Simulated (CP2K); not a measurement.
Crystal: SiC (Moissanite 3C).

```
Si C
1.0
     3.08157    0.00000    0.00000
     1.54079    2.66872    0.00000
     1.54079    0.88957    2.51609
Si C
1 1
Direct
  0.00000 0.00000 0.00000
  0.75000 0.75000 0.75000
```

Base run:

| Property | Result |
| --- | --- |
| Program | CP2K 2026.2 |
| Functional | RPBE |
| Potentials or basis | POTENTIAL_UZH Si GTH-PBE-q4, C GTH-PBE-q4; TZVP-MOLOPT-PBE-GTH basis |
| Density cutoff | 6123 eV |
| k mesh | 10 × 10 × 10 |
| Occupations | fermi-dirac, width 0.05 eV |
| Spin | no spin polarisation |

Its results: band gap on the k mesh 1.60 eV, indirect (least direct gap 4.78 eV); pressure 3.1 GPa.

The run is repeated on the same cell with these changes: functional from RPBE to PBE. What comes out?

Band gap on the k mesh 1.55 eV, indirect (least direct gap 4.73 eV); pressure 2.7 GPa.

PBE binds more tightly than RPBE, so the same cell stands under less pressure.

Caveats: the basis of atomic orbitals isn't converged, which shifts pressures, moduli and gaps; the potentials were made for another functional, which shifts forces and pressure (some runs).

Cost: of two timed runs behind this (inputs of 2 atoms), the shorter took 49 s of wall time and the longer 58 s, on one thread of Arm Neoverse V1 or Arm Neoverse V2. Among them: RPBE band structure, 49 s. Launch command of the longer: `OMP_NUM_THREADS=1 cp2k.psmp -i sic_charges.inp -o sic_charges.out`. The hosts were shared, so the times are rough.
